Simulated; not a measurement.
## Relaxing rubidium (bcc)

Level of theory: DFT, r2SCAN, plane waves (500 eV) with PAW, scalar-relativistic. The PAW files were generated under PBE, with cores re-solved for the functional.

k-point mesh 8×8×8, Fermi-Dirac smearing 0.1 eV, no spin polarisation. Cell and atoms relax.

Starting structure:

```yaml
crystal:
  lattice:
    - [-2.7925, 2.7925, 2.7925]
    - [2.7925, -2.7925, 2.7925]
    - [2.7925, 2.7925, -2.7925]
  atoms:
    - { symbol: Rb, position: [0.0, 0.0, 0.0] }
hamiltonian:
  xc: r2scan
  pseudopotentials:
    kind: paw
    paw:
      Rb: "pseudopotentials/Rb.paw"
basis:
  ecutwfc: 500
  fft_grid_basis: typed
kpoints:
  mp_grid: { grid: [8, 8, 8], shift: [0, 0, 0] }
magnetization:
  spin_polarized: false
scf:
  occupations: { method: fermi_dirac, width: 0.1 }
relax:
  max_steps: 60
  f_tol: 0.01
  cell: {}
```

Question: The pressure at the start is 0.3 GPa. By how much does the volume change?

Answer: From 87.10 to 94.33 Å³ per atom, 8.3 %. The final cell has a = 5.735 Å.

Question: How much energy does the relaxation gain?

Answer: 6.3 meV per atom.

Path of the relaxation (the plane waves are chosen anew near the end, which can shift the energy a little):

```tsv
step	E − E(final) (meV/atom)	V (Å³/atom)	P (GPa)	max force (eV/Å)
0	6.34	87.104	0.27	0.000
1	5.16	87.860	0.24	0.000
2	0.35	94.334	0.02	0.000
3	0.00	94.334	0.02	0.000
```

Run time: the r2SCAN relaxation behind this took 25 s (wall time) on one thread (processor not recorded). The program was a development build.
